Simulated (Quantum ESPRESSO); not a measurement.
Crystal: CsH.

```
Cs H
1.0
     0.00000    3.18800    3.18800
     3.18800    0.00000    3.18800
     3.18800    3.18800    0.00000
Cs H
1 1
Direct
  0.00000 0.00000 0.00000
  0.50000 0.50000 0.50000
```

Base run:

```yaml
Program: Quantum ESPRESSO 7.5
Functional: WC
Potentials_or_basis: GBRV 1.5 PBE
Cutoff: 612 eV
Density_cutoff: 4898 eV
k_mesh: 6 × 6 × 6, shifted
Occupations: fermi-dirac, width 0.05 eV
Spin: no spin polarisation
```

Its results: pressure -0.6 GPa; electronic dielectric tensor (diagonal) 3.14.

**Question.** After a change of settings the same cell gave: pressure -1.3 GPa; electronic dielectric tensor (diagonal) 3.27. Which change was it?
A. functional from WC to AM05
B. functional from WC to BLYP
C. functional from WC to LDA; potentials or basis from GBRV 1.5 PBE to GBRV 1.5 LDA

**Answer.** C.

Caveats: the potentials were made for another functional, which shifts forces and pressure (some runs).

Runs at the PBE level aren't shown here.

Timing: 5 timed runs behind this (inputs of 2 atoms) took 75 to 83 s of wall time each (median 79 s), on one thread of AMD EPYC 7R43 (Zen 3). The hosts were shared with other jobs, which can slow a run.
